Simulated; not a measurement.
Input for the program (plane-wave DFT, PAW):

```yaml
crystal:
  lattice:
    - [3.1825784872, 0.0, 0.0]
    - [-1.5912892436, 2.7561938194, 0.0]
    - [0.0, 0.0, 28.517959583]
  atoms:
    - { symbol: "N", position: [0.3333333333, 0.6666666667, 0.2980577897] }
    - { symbol: Ga, position: [0.6666666667, 0.3333333333, 0.3204934925] }
    - { symbol: "N", position: [0.6666666667, 0.3333333333, 0.3889728859] }
    - { symbol: Ga, position: [0.3333333333, 0.6666666667, 0.4114085887] }
    - { symbol: "N", position: [0.3333333333, 0.6666666667, 0.4822017115] }
    - { symbol: Ga, position: [0.6666666667, 0.3333333333, 0.5016172339] }
    - { symbol: "N", position: [0.6666666667, 0.3333333333, 0.5735340461] }
    - { symbol: Ga, position: [0.3333333333, 0.6666666667, 0.5934514925] }
    - { symbol: C, position: [0.0, 0.0, 0.619400053], spin: 1.0 }
    - { symbol: H, position: [0.0, 0.0, 0.6579722376] }
basis:
  ecutwfc: 420
kpoints:
  mp_grid: { grid: [9, 9, 1] }
hamiltonian:
  xc: pbesol
scf:
  occupations: { method: gaussian, width: 0.05 }
output:
  forces: true
  eigenvalues: true
  populations: true
  write_density: true
  write_potential: true
  elf: true
  volumetric_format: npy
magnetization:
  spin_polarized: true
relax:
  adjacent_minimum: "off"
  f_tol: 0.03
  max_steps: 70
  constraints: [{ sites: [0, 1, 2, 3] }]
efield:
  axis: 3
  dipole_correction: true
  ramp_width: 0.04
```

Run as
```bash
dft run input.yaml --threads 2 --pin off --max-ram 5120MiB --backend cpu --events-out ev --progress --plain --runs-dir out
```

Theory: DFT PBEsol, scalar-relativistic, plane waves, PAW.

From the run's log, abridged:

```
Pseudopotentials: kind: paw
Pseudopotential: N, paw, valence charge 5, recommended cutoff 420 eV (normal)
Pseudopotential: Ga, paw, valence charge 13, recommended cutoff 420 eV (normal)
Pseudopotential: C, paw, valence charge 4, recommended cutoff 420 eV (normal)
Pseudopotential: H, paw, valence charge 1, recommended cutoff 420 eV (normal)
Functional definition: PBEsol
Crystal: 10 atoms, lattice volume = 250.154 Å³
Basis set: ecut = 420 eV, 4931 PW (Γ), exchange–correlation on 48×48×384 points (8 copies of the dense FFT grid, shifted against one another)
Bands: 49, of which v1, the nominal top of the filled ones, is band 39 counted from 1 (38 counted from 0)
Symmetry: 6 space group operations
k-points: 12 of 81 (time reversal used)
Initial density: superposition of atomic densities (neutral atoms: chi_scale 0, normalization atom)
Starting moments: Σ|m| = 1 μB on 1 of 10 sites
Initial wavefunctions: pseudopotential atomic-orbital guess
Functional: x = pbesol(κ = 0.804, μ = 0.12345679), c = pbesol(β = 0.046)
SCF iter   1: F=—  HF=-16752.045915 eV  |F-HF|=—  |Δ(HF+E_count)|=         —  Δρ=4.73e-2 (↑4.70e-2 ↓4.73e-2) dr2=4.74e1  dr2_m=1.10e-1  M=0.472 μB ∫|m|=0.486 μB  β_m=0.30  ethr=3.10e-3  p=0.000 e·Å  D=3.16e-6 V/Å  ΔV_dip= 0.00 eV  dr2_dipole=1.34e1  V_vac-E_F(+/−)=9.65/9.65 eV  ⟨swp⟩=6.8  Hψ=5008  notcnv=0  defer=30
efield: sawtooth ramp at fractional position 0.9580 (placed from the atoms, in the widest stretch of the axis that holds none; the zero of the levels goes with the place), width 0.0400; the density the first Hamiltonian is built on has a dipole p = 0.000 e·Å; the dipole correction subtracts the counter field D = 3.16e-6 V/Å, which shifts the + side's vacuum level by  0.00 eV against the − side's; the planar-averaged density in the ramp window peaks in size at 6.1e-6 e/Å³
spin=Collinear: LDOS preconditioning applied to the charge; magnetization (m = ρ↑ − ρ↓) channel mixes plain (no charge-response kernel on spin).
SCF iter   2: F=—  HF=-16767.499168 eV  |F-HF|=—  |Δ(HF+E_count)|=    1.55e1  Δρ=7.28e-2 (↑6.51e-2 ↓7.28e-2) dr2=6.70e2  dr2_m=1.67e-1  M=0.059 μB ∫|m|=0.203 μB  β_m=0.30  ethr=3.10e-3  p=0.466 e·Å  D=3.37e-1 V/Å  ΔV_dip=-9.61 eV  dr2_dipole=2.89e2  V_vac-E_F(+/−)=2.47/12.08 eV  ⟨swp⟩=4.7  Hψ=2901  notcnv=0  defer=75  κ⁻¹=1.0e0(r=1)
SCF iter   3: F=—  HF=-16747.391103 eV  |F-HF|=—  |Δ(HF+E_count)|=    2.01e1  Δρ=3.09e-2 (↑2.93e-2 ↓3.09e-2) dr2=2.30e1  dr2_m=1.99e-2  M=0.329 μB ∫|m|=0.359 μB  β_m=0.30  ethr=3.10e-3  p=0.098 e·Å  D=7.12e-2 V/Å  ΔV_dip=-2.03 eV  dr2_dipole=5.47e0  V_vac-E_F(+/−)=7.44/9.47 eV  ⟨swp⟩=3.5  Hψ=2576  notcnv=0  defer=78  κ⁻¹=1.1e-3(r=2)
SCF iter   4: F=—  HF=-16746.117440 eV  |F-HF|=—  |Δ(HF+E_count)|=    1.27e0  Δρ=2.22e-2 (↑2.22e-2 ↓2.12e-2) dr2=2.63e1  dr2_m=3.76e-2  M=0.111 μB ∫|m|=0.158 μB  β_m=0.30  ethr=3.10e-3  p=0.061 e·Å  D=4.38e-2 V/Å  ΔV_dip=-1.25 eV  dr2_dipole=1.18e1  V_vac-E_F(+/−)=6.28/7.52 eV  ⟨swp⟩=2.9  Hψ=1904  notcnv=0  defer=95  κ⁻¹=1.0e-3(r=3)
SCF iter   5: F=—  HF=-16744.931715 eV  |F-HF|=—  |Δ(HF+E_count)|=    1.19e0  Δρ=1.25e-2 (↑1.25e-2 ↓1.08e-2) dr2=9.64e0  dr2_m=1.63e-2  M=0.152 μB ∫|m|=0.178 μB  β_m=0.30  ethr=3.10e-3  p=0.130 e·Å  D=9.43e-2 V/Å  ΔV_dip=-2.69 eV  dr2_dipole=4.50e0  V_vac-E_F(+/−)=4.83/7.52 eV  ⟨swp⟩=2.2  Hψ=1776  notcnv=0  defer=124  κ⁻¹=1.3e-4(r=4)
SCF iter   6: F=—  HF=-16744.766398 eV  |F-HF|=—  |Δ(HF+E_count)|=   1.65e-1  Δρ=7.13e-3 (↑6.41e-3 ↓7.13e-3) dr2=3.29e0  dr2_m=9.69e-3  M=0.229 μB ∫|m|=0.241 μB  β_m=0.30  ethr=3.10e-3  p=0.166 e·Å  D=1.20e-1 V/Å  ΔV_dip=-3.43 eV  dr2_dipole=1.44e0  V_vac-E_F(+/−)=4.46/7.89 eV  ⟨swp⟩=1.9  Hψ=1309  notcnv=0  defer=108  κ⁻¹=6.4e-5(r=5)
SCF iter   7: F=—  HF=-16744.800578 eV  |F-HF|=—  |Δ(HF+E_count)|=   3.42e-2  Δρ=8.32e-3 (↑8.32e-3 ↓7.93e-3) dr2=7.00e0  dr2_m=6.46e-3  M=0.146 μB ∫|m|=0.183 μB  β_m=0.30  ethr=3.10e-3  p=0.155 e·Å  D=1.12e-1 V/Å  ΔV_dip=-3.20 eV  dr2_dipole=3.33e0  V_vac-E_F(+/−)=4.43/7.63 eV  ⟨swp⟩=1.4  Hψ=1211  notcnv=0  defer=99  κ⁻¹=1.5e-5(r=6)
SCF iter   8: F=—  HF=-16744.781059 eV  |F-HF|=—  |Δ(HF+E_count)|=   1.95e-2  Δρ=8.26e-3 (↑4.68e-3 ↓8.26e-3) dr2=4.94e0  dr2_m=1.23e-2  M=0.249 μB ∫|m|=0.261 μB  β_m=1.20  ethr=3.10e-3  p=0.183 e·Å  D=1.32e-1 V/Å  ΔV_dip=-3.77 eV  dr2_dipole=2.35e0  V_vac-E_F(+/−)=3.97/7.74 eV  ⟨swp⟩=1.8  Hψ=1312  notcnv=0  defer=92
Mixer restart at iter 8: flushing history
spin-set hold released at iteration 8 (site moments contracting): the magnetisation degrees of freedom join the quasi-Newton model from the next iteration; the mixer history was flushed
SCF iter   9: F=—  HF=-16744.807570 eV  |F-HF|=—  |Δ(HF+E_count)|=   2.65e-2  Δρ=1.43e-2 (↑4.67e-3 ↓1.43e-2) dr2=4.61e0  dr2_m=1.81e-1  M=0.788 μB ∫|m|=0.792 μB  β_m=0.12  ethr=3.10e-3  p=0.181 e·Å  D=1.31e-1 V/Å  ΔV_dip=-3.73 eV  dr2_dipole=2.21e0  V_vac-E_F(+/−)=3.96/7.69 eV  ⟨swp⟩=1.3  Hψ=1194  notcnv=0  defer=94
density mixer auto → msr1: a metal under ldos (density of states about μ 1.10 of a free-electron gas's, 20 screened modes)
SCF iter  10: F=—  HF=-16744.851802 eV  |F-HF|=—  |Δ(HF+E_count)|=   4.42e-2  Δρ=1.39e-2 (↑3.76e-3 ↓1.39e-2) dr2=5.61e0  dr2_m=1.42e-1  M=0.815 μB ∫|m|=0.823 μB  β_m=0.04  ethr=3.10e-3  p=0.178 e·Å  D=1.29e-1 V/Å  ΔV_dip=-3.67 eV  dr2_dipole=2.69e0  V_vac-E_F(+/−)=3.92/7.59 eV  ⟨swp⟩=1.0  Hψ=1077  notcnv=0  defer=94
SCF iter  11: F=—  HF=-16744.802779 eV  |F-HF|=—  |Δ(HF+E_count)|=   4.90e-2  Δρ=1.40e-2 (↑5.00e-3 ↓1.40e-2) dr2=4.88e0  dr2_m=1.71e-1  M=0.765 μB ∫|m|=0.769 μB  β_m=0.04  ethr=3.10e-3  p=0.181 e·Å  D=1.31e-1 V/Å  ΔV_dip=-3.73 eV  dr2_dipole=2.36e0  V_vac-E_F(+/−)=3.93/7.66 eV  ⟨swp⟩=1.2  Hψ=1181  notcnv=0  defer=94
SCF iter  12: F=—  HF=-16744.847728 eV  |F-HF|=—  |Δ(HF+E_count)|=   4.49e-2  Δρ=1.76e-2 (↑1.76e-2 ↓6.00e-3) dr2=8.23e0  dr2_m=2.63e-1  M=-0.811 μB ∫|m|=0.819 μB  β_m=0.10  ethr=3.10e-3  p=0.187 e·Å  D=1.35e-1 V/Å  ΔV_dip=-3.85 eV  dr2_dipole=3.97e0  V_vac-E_F(+/−)=3.86/7.71 eV  ⟨swp⟩=1.4  Hψ=1169  notcnv=0  defer=93
SCF iter  13: F=—  HF=-16745.486599 eV  |F-HF|=—  |Δ(HF+E_count)|=   6.39e-1  Δρ=1.49e-2 (↑1.49e-2 ↓1.19e-2) dr2=3.19e1  dr2_m=2.90e-2  M=-0.827 μB ∫|m|=1.605 μB  β_m=0.05  ethr=3.10e-3  p=0.207 e·Å  D=1.50e-1 V/Å  ΔV_dip=-4.27 eV  dr2_dipole=1.56e1  V_vac-E_F(+/−)=3.74/8.01 eV  ⟨swp⟩=2.6  Hψ=1735  notcnv=0  defer=89  recentre
SCF iter  14: F=—  HF=-16744.904292 eV  |F-HF|=—  |Δ(HF+E_count)|=   5.82e-1  Δρ=1.18e-2 (↑4.27e-3 ↓1.18e-2) dr2=5.74e0  dr2_m=6.81e-2  M=0.988 μB ∫|m|=1.002 μB  β_m=0.08  ethr=3.10e-3  p=0.166 e·Å  D=1.20e-1 V/Å  ΔV_dip=-3.43 eV  dr2_dipole=2.78e0  V_vac-E_F(+/−)=3.89/7.33 eV  ⟨swp⟩=2.7  Hψ=2132  notcnv=0  defer=98
SCF iter  15: F=—  HF=-16744.927266 eV  |F-HF|=—  |Δ(HF+E_count)|=   2.30e-2  Δρ=1.91e-2 (↑1.91e-2 ↓5.48e-3) dr2=1.24e1  dr2_m=2.57e-1  M=-0.833 μB ∫|m|=0.988 μB  β_m=0.07  ethr=3.10e-3  p=0.188 e·Å  D=1.36e-1 V/Å  ΔV_dip=-3.88 eV  dr2_dipole=6.03e0  V_vac-E_F(+/−)=3.81/7.69 eV  ⟨swp⟩=2.3  Hψ=1525  notcnv=0  defer=93
   ...
spin=Collinear: LDOS preconditioning applied to the charge; magnetization (m = ρ↑ − ρ↓) channel mixes plain (no charge-response kernel on spin).
SCF iter   2: F=—  HF=-16747.194204 eV  |F-HF|=—  |Δ(HF+E_count)|=   1.06e-5  Δρ=4.63e-4 (↑2.96e-4 ↓4.63e-4) dr2=1.34e-2  dr2_m=7.86e-5  M=0.768 μB ∫|m|=0.986 μB  β_m=0.65  ethr=4.01e-6  p=0.101 e·Å  D=7.31e-2 V/Å  ΔV_dip=-2.09 eV  dr2_dipole=7.60e-3  V_vac-E_F(+/−)=4.53/6.62 eV  ⟨swp⟩=1.4  Hψ=1383  notcnv=0  defer=84  recentre
density mixer auto → msr1: a metal under ldos (density of states about μ 0.74 of a free-electron gas's, 20 screened modes)
SCF iter   3: F=—  HF=-16747.194097 eV  |F-HF|=—  |Δ(HF+E_count)|=   1.07e-4  Δρ=2.33e-4 (↑1.54e-4 ↓2.33e-4) dr2=2.47e-3  dr2_m=3.11e-5  M=0.752 μB ∫|m|=0.983 μB  β_m=0.74  ethr=4.01e-6  p=0.101 e·Å  D=7.32e-2 V/Å  ΔV_dip=-2.09 eV  dr2_dipole=1.42e-3  V_vac-E_F(+/−)=4.54/6.62 eV  ⟨swp⟩=1.0  Hψ=1086  notcnv=0  defer=84
SCF iter   4: F=—  HF=-16747.194087 eV  |F-HF|=—  |Δ(HF+E_count)|=   1.05e-5  Δρ=1.74e-4 (↑1.02e-4 ↓1.74e-4) dr2=1.25e-3  dr2_m=2.23e-5  M=0.748 μB ∫|m|=0.982 μB  β_m=0.87  ethr=3.21e-6  p=0.101 e·Å  D=7.31e-2 V/Å  ΔV_dip=-2.08 eV  dr2_dipole=7.19e-4  V_vac-E_F(+/−)=4.54/6.62 eV  ⟨swp⟩=1.0  Hψ=1086  notcnv=0  defer=84
SCF iter   5: F=—  HF=-16747.194092 eV  |F-HF|=—  |Δ(HF+E_count)|=   5.90e-6  Δρ=1.92e-4 (↑9.30e-5 ↓1.92e-4) dr2=1.64e-3  dr2_m=2.27e-5  M=0.749 μB ∫|m|=0.983 μB  β_m=0.93  ethr=1.63e-6  p=0.101 e·Å  D=7.30e-2 V/Å  ΔV_dip=-2.08 eV  dr2_dipole=8.99e-4  V_vac-E_F(+/−)=4.54/6.62 eV  ⟨swp⟩=1.4  Hψ=1095  notcnv=0  defer=84
SCF iter   6: F=—  HF=-16747.194089 eV  |F-HF|=—  |Δ(HF+E_count)|=   3.19e-6  Δρ=1.69e-4 (↑7.96e-5 ↓1.69e-4) dr2=1.18e-3  dr2_m=1.94e-5  M=0.748 μB ∫|m|=0.983 μB  β_m=0.97  ethr=1.63e-6  p=0.101 e·Å  D=7.30e-2 V/Å  ΔV_dip=-2.08 eV  dr2_dipole=6.49e-4  V_vac-E_F(+/−)=4.54/6.62 eV  ⟨swp⟩=1.0  Hψ=1086  notcnv=0  defer=84
SCF iter   7: F=—  HF=-16747.194089 eV  |F-HF|=—  |Δ(HF+E_count)|=   4.44e-7  Δρ=1.73e-4 (↑8.47e-5 ↓1.73e-4) dr2=1.33e-3  dr2_m=1.97e-5  M=0.748 μB ∫|m|=0.983 μB  β_m=0.98  ethr=1.53e-6  p=0.101 e·Å  D=7.30e-2 V/Å  ΔV_dip=-2.08 eV  dr2_dipole=7.29e-4  V_vac-E_F(+/−)=4.54/6.62 eV  ⟨swp⟩=1.0  Hψ=1086  notcnv=0  defer=84
SCF iter   8: F=—  HF=-16747.194088 eV  |F-HF|=—  |Δ(HF+E_count)|=   9.22e-7  Δρ=1.57e-4 (↑8.07e-5 ↓1.57e-4) dr2=1.12e-3  dr2_m=1.73e-5  M=0.748 μB ∫|m|=0.983 μB  β_m=0.99  ethr=1.53e-6  p=0.101 e·Å  D=7.30e-2 V/Å  ΔV_dip=-2.08 eV  dr2_dipole=6.21e-4  V_vac-E_F(+/−)=4.54/6.62 eV  ⟨swp⟩=1.0  Hψ=1086  notcnv=0  defer=84
SCF iter   9: F=—  HF=-16747.194090 eV  |F-HF|=—  |Δ(HF+E_count)|=   1.75e-6  Δρ=1.34e-4 (↑7.49e-5 ↓1.34e-4) dr2=8.90e-4  dr2_m=1.32e-5  M=0.747 μB ∫|m|=0.982 μB  β_m=1.00  ethr=1.46e-6  p=0.101 e·Å  D=7.29e-2 V/Å  ΔV_dip=-2.08 eV  dr2_dipole=4.80e-4  V_vac-E_F(+/−)=4.54/6.62 eV  ⟨swp⟩=1.0  Hψ=1086  notcnv=0  defer=84
SCF iter  10: F=—  HF=-16747.194092 eV  |F-HF|=—  |Δ(HF+E_count)|=   2.32e-6  Δρ=6.07e-5 (↑4.95e-5 ↓6.07e-5) dr2=1.96e-4  dr2_m=2.09e-6  M=0.745 μB ∫|m|=0.979 μB  β_m=0.83  ethr=1.16e-6  p=0.101 e·Å  D=7.28e-2 V/Å  ΔV_dip=-2.08 eV  dr2_dipole=9.81e-5  V_vac-E_F(+/−)=4.54/6.62 eV  ⟨swp⟩=1.4  Hψ=1115  notcnv=0  defer=84
SCF iter  11: F=—  HF=-16747.194089 eV  |F-HF|=—  |Δ(HF+E_count)|=   3.15e-6  Δρ=2.51e-5 (↑2.43e-5 ↓2.51e-5) dr2=3.72e-5  dr2_m=3.95e-7  M=0.744 μB ∫|m|=0.978 μB  β_m=0.71  ethr=2.55e-7  p=0.101 e·Å  D=7.28e-2 V/Å  ΔV_dip=-2.07 eV  dr2_dipole=1.64e-5  V_vac-E_F(+/−)=4.54/6.62 eV  ⟨swp⟩=2.0  Hψ=1559  notcnv=0  defer=84
SCF iter  12: F=—  HF=-16747.194097 eV  |F-HF|=—  |Δ(HF+E_count)|=   8.24e-6  Δρ=1.06e-5 (↑9.84e-6 ↓1.06e-5) dr2=7.09e-6  dr2_m=8.28e-8  M=0.744 μB ∫|m|=0.977 μB  β_m=0.85  ethr=4.82e-8  p=0.101 e·Å  D=7.27e-2 V/Å  ΔV_dip=-2.07 eV  dr2_dipole=2.72e-6  V_vac-E_F(+/−)=4.54/6.62 eV  ⟨swp⟩=2.0  Hψ=1482  notcnv=0  defer=70
SCF iter  13: F=—  HF=-16747.194097 eV  |F-HF|=—  |Δ(HF+E_count)|=   4.02e-7  Δρ=7.55e-6 (↑5.46e-6 ↓7.55e-6) dr2=4.56e-7  dr2_m=3.03e-8  M=0.744 μB ∫|m|=0.977 μB  β_m=0.92  ethr=9.20e-9  p=0.101 e·Å  D=7.27e-2 V/Å  ΔV_dip=-2.07 eV  dr2_dipole=2.48e-8  V_vac-E_F(+/−)=4.54/6.62 eV  ⟨swp⟩=1.3  Hψ=1181  notcnv=0  defer=70
SCF iter  14: F=—  HF=-16747.194098 eV  |F-HF|=—  |Δ(HF+E_count)|=   2.87e-7  Δρ=3.24e-6 (↑3.05e-6 ↓3.24e-6) dr2=1.21e-7  dr2_m=2.74e-9  M=0.744 μB ∫|m|=0.977 μB  β_m=0.77  ethr=5.92e-10  p=0.101 e·Å  D=7.27e-2 V/Å  ΔV_dip=-2.07 eV  dr2_dipole=2.26e-8  V_vac-E_F(+/−)=4.54/6.62 eV  ⟨swp⟩=2.0  Hψ=1984  notcnv=0  defer=70
SCF iter  15: F=-16747.194098 eV  HF=-16747.194098 eV  |F-HF|=3.15e-8  |Δ(HF+E_count)|=   1.30e-7  Δρ=2.32e-6 (↑1.54e-6 ↓2.32e-6) dr2=6.04e-8  dr2_m=2.64e-9  M=0.743 μB ∫|m|=0.977 μB  β_m=0.74  ethr=1.30e-10  p=0.101 e·Å  D=7.27e-2 V/Å  ΔV_dip=-2.07 eV  dr2_dipole=2.45e-8  V_vac-E_F(+/−)=4.54/6.62 eV  ⟨swp⟩=15.7  Hψ=9473  notcnv=0
SCF iter  16: F=-16747.194098 eV  HF=-16747.194098 eV  |F-HF|=9.38e-8  |Δ(HF+E_count)|=   6.42e-8  Δρ=1.91e-6 (↑1.10e-6 ↓1.91e-6) dr2=9.69e-8  dr2_m=1.77e-9  M=0.743 μB ∫|m|=0.977 μB  β_m=0.73  ethr=7.85e-11  p=0.101 e·Å  D=7.27e-2 V/Å  ΔV_dip=-2.07 eV  dr2_dipole=4.92e-8  V_vac-E_F(+/−)=4.54/6.62 eV  ⟨swp⟩=9.9  Hψ=8247  notcnv=0
SCF iter  17: F=-16747.194098 eV  HF=-16747.194098 eV  |F-HF|=1.20e-8  |Δ(HF+E_count)|=   3.32e-8  Δρ=3.67e-7 (↑3.67e-7 ↓3.32e-7) dr2=1.30e-9  dr2_m=6.22e-11  M=0.743 μB ∫|m|=0.977 μB  ethr=7.85e-11  p=0.101 e·Å  D=7.27e-2 V/Å  ΔV_dip=-2.07 eV  dr2_dipole=2.39e-11  V_vac-E_F(+/−)=4.54/6.62 eV  ⟨swp⟩=9.8  Hψ=7654  notcnv=0
SCF 7 converged in 17 iterations: F = -16747.194098 eV  dr2 = 1.30e-9
relax step   7: F+E_penalty+E_count = -16747.19409796 eV  Δ(F+E_penalty+E_count) = -3.116e-4 eV  max|allowed force component| = 2.711e-3 eV/Å  Δτ_max = 0.0047 Å  (17 SCF iters, accepted)
WARN: The output density's exchange-correlation potential varies sharply where the density is thin. Do not read a vacuum level from v_tot or v_xc, or from such a field of the output density. On a cell that repeats whose density bears no net charge and no dipole along the vacuum's axis use v_es (v_loc + v_h of the components); under efield.dipole_correction with no amplitude use v_es + v_field, which holds any external_charges[].barrier, or the levels of the report's work_function block, which leave it out; under a non-zero efield.amplitude the vacuum is tilted and has no level; on a cell that repeats and bears such a dipole with no correction it is tilted too, and efield.dipole_correction wi ...
SCF converged after 17 iterations
Magnetization: 0.7433 μB (38.8717 up, 38.1283 down)
Absolute magnetization: 0.9785 μB (∫|ρ↑−ρ↓|, with the PAW one-centre terms)
Spin contamination: 0.1077 ħ² per cell (⟨S²⟩ above its minimum at these occupations)
Per-site moments (μB) at R_I (Å): [(0.47062970, 0.80258962), (0.01107929, 0.80258962), (0.09951569, 0.80258962), (0.00233346, 0.79768951), (0.03189294, 0.79768951), (0.00026539, 0.78848011), (0.01436038, 0.78848011), (-5.04149020e-6, 0.83647115), (-0.01615259, 0.45966827), (0.00062682, 0.45966827)]
Free energy (F): -16747.194098 eV
Harris-Foulkes:  -16747.194098 eV  (|F-HF|=1.20e-8)
Internal energy: -16747.184953 eV  (E = F + TS)
E sigma→0 (E₀):  -16747.189526 eV
Entropy (-TS):   -0.009145 eV (-0.914 meV/atom)
Fermi energy:    0.444137 eV
Dipole field:    D = 0.072712 V/Å  (p = 0.100519 e·Å, saw-weighted, corrected)
Work function:   Φ+ = 4.5437 eV   Φ− = 6.6173 eV
Levels:          The Fermi level and band energies are counted from a zero that moves with the ramp; work functions are not
--- Per-component energies (eV) ---
  E_band       = -713.887801
  E_kinetic    = 1073.707963
  E_local      = -115792.967284  (includes V_loc(G=0)·N_el)
  E_nonlocal   = 1931.433442
  E_hartree    = 57211.739219
  E_xc         = -561.366324
  E_vxc        = -598.358156  (∫ρ·V_xc dr)
  E_paw        = -8397.575211  (= ΣΔE_a)
  E_vpaw       = -1753.260030  (= ΣTr[D̂ρ^β])
  E_aug_tail   = -0.001179  (compensation charges beyond the density's cutoff)
  E_efield     = 0.003654  (sawtooth field / dipole correction)
  E_vefield    = 2.074057  (∫n·V_field dr)
  E_ewald      = 47784.255360
  E_core_change = 3.585407  (= ΣΔE_core)
  E_smearing   = -0.009145  (= −TS)
--- Forces (eV/Å), atoms counted from 1 ---
  atom   1  N      0.00000000     0.00000000     1.67487741
  atom   2  Ga     0.00000000     0.00000000    -1.81786187
  atom   3  N      0.00000000     0.00000000     0.06912003
  atom   4  Ga     0.00000000     0.00000000     0.07397866
  atom   5  N      0.00000000     0.00000000     0.00238300
  atom   6  Ga     0.00000000     0.00000000    -0.00002040
  atom   7  N      0.00000000     0.00000000    -0.00242691
  atom   8  Ga     0.00000000     0.00000000     0.00151988
  atom   9  C      0.00000000     0.00000000    -0.00271052
  atom  10  H      0.00000000     0.00000000     0.00112210
--- Band table (eV; the first three rows and the last of 24) ---
  k-point 0 ↑: bands = ["-15.7109", "-15.1070", "-14.6388", "-14.5717", "-13.3743", "-13.3743", "-13.1664", "-13.1195", "-13.1195", "-12.9955", "-12.9955", "-12.9577", "-12.9577", "-12.9298", "-12.9298", "-12.9104", "-12.7464", "-12.7464", "-12.7193", "-12.7193", "-12.7046", "-12.7046", "-12.4552", "-11.8974", "-10.7942", "-6.3352", "-5.1798", "-3.3072", "-1.3326", "-0.8084", "-0.8084", "-0.2131", "-0.2131", "-0.0377", "0.1562", "0.1562", "0.4423", "0.4423", "2.1464", "2.1464", "2.9641", "4.0550", "4.4342", "4.6328", "5.2896", "5.7415", "6.8222", "7.1155", "8.0502"]
  k-point 1 ↑: bands = ["-15.6034", "-15.0306", "-14.5786", "-14.5001", "-13.3522", "-13.3518", "-13.1596", "-13.1174", "-13.1158", "-12.9756", "-12.9725", "-12.9654", "-12.9404", "-12.9402", "-12.9137", "-12.8428", "-12.7607", "-12.7453", "-12.7389", "-12.7256", "-12.7201", "-12.7043", "-12.3675", "-11.8057", "-10.6327", "-6.2018", "-5.1010", "-3.3189", "-1.7764", "-1.4097", "-1.0376", "-0.7429", "-0.6425", "-0.4127", "-0.2854", "-0.0050", "0.0153", "0.2638", "1.5336", "2.0957", "3.6408", "4.4166", "4.8888", "5.2716", "5.7277", "6.1023", "7.0527", "7.3459", "8.3001"]
  k-point 2 ↑: bands = ["-15.3469", "-14.8624", "-14.4440", "-14.3403", "-13.2981", "-13.2860", "-13.1688", "-13.1106", "-13.0767", "-12.9655", "-12.9164", "-12.9021", "-12.8972", "-12.8783", "-12.8744", "-12.7925", "-12.7849", "-12.7427", "-12.7317", "-12.7187", "-12.7014", "-12.6318", "-12.1063", "-11.5509", "-10.2294", "-5.8685", "-4.9857", "-3.7846", "-3.1313", "-2.5451", "-2.0776", "-1.5909", "-1.5562", "-0.8818", "-0.6875", "-0.4073", "-0.3341", "-0.1412", "0.3904", "1.9544", "4.6074", "5.1113", "5.5319", "6.1568", "6.4061", "6.5760", "7.5777", "7.7830", "7.9291"]
  k-point 11 ↓: bands = ["-14.8364", "-14.5538", "-14.1123", "-13.8934", "-13.2765", "-13.1765", "-13.1261", "-13.1141", "-13.0387", "-12.8709", "-12.8695", "-12.8387", "-12.8359", "-12.8004", "-12.7822", "-12.7811", "-12.7497", "-12.7369", "-12.7312", "-12.7272", "-11.2738", "-11.0379", "-10.9254", "-10.4572", "-9.4058", "-5.7624", "-5.5396", "-5.1401", "-4.8723", "-4.8621", "-4.3589", "-3.4966", "-2.7039", "-2.6696", "-2.3164", "-1.7118", "-1.2942", "-0.5745", "0.1229", "0.5584", "6.0458", "6.7948", "7.4827", "7.5533", "7.7023", "8.2378", "8.3489", "8.9279", "8.9481"]
--- Relaxed structure (7 steps of the walk, 7 accepted, 0 SCFs on fresh bases) ---
  F+E_penalty+E_count = -16747.19409796 eV   max|allowed force component| = 2.711e-3 eV/Å
  atoms:
    - { symbol: N, position: [0.33333333, 0.66666666, 0.29805778] }
    - { symbol: Ga, position: [0.66666666, 0.33333333, 0.32049349] }
    - { symbol: N, position: [0.66666666, 0.33333333, 0.38897288] }
    - { symbol: Ga, position: [0.33333333, 0.66666666, 0.41140858] }
    - { symbol: N, position: [0.33333333, 0.66666666, 0.47921823] }
    - { symbol: Ga, position: [0.66666666, 0.33333333, 0.50300835] }
    - { symbol: N, position: [0.66666666, 0.33333333, 0.57003513] }
    - { symbol: Ga, position: [0.33333333, 0.66666666, 0.60011277] }
    - { symbol: C, position: [0.0, 0.0, 0.64693122] }
    - { symbol: H, position: [0.0, 0.0, 0.68600650] }
--- Löwdin populations: 10 sites ---
  site symbol q [e]    m [muB]
     0      N      5.5243     0.6820
     1     Ga     12.2482    -0.0402
     2      N      5.6953     0.1324
     3     Ga     12.2491    -0.0086
     4      N      5.6956     0.0421
     5     Ga     12.2585    -0.0060
     6      N      5.6264     0.0192
     7     Ga     12.3554     0.0003
     8      C      4.3378    -0.0829
     9      H      0.7906     0.0023
  spilling = 0.002843 (of n_electrons = 77.000000)
```

The relaxation met its thresholds.

It took 110 s on 2 threads of Intel(R) Xeon(R) 6975P-C (Granite Rapids), with other jobs on the host, peak memory 0.7 GiB.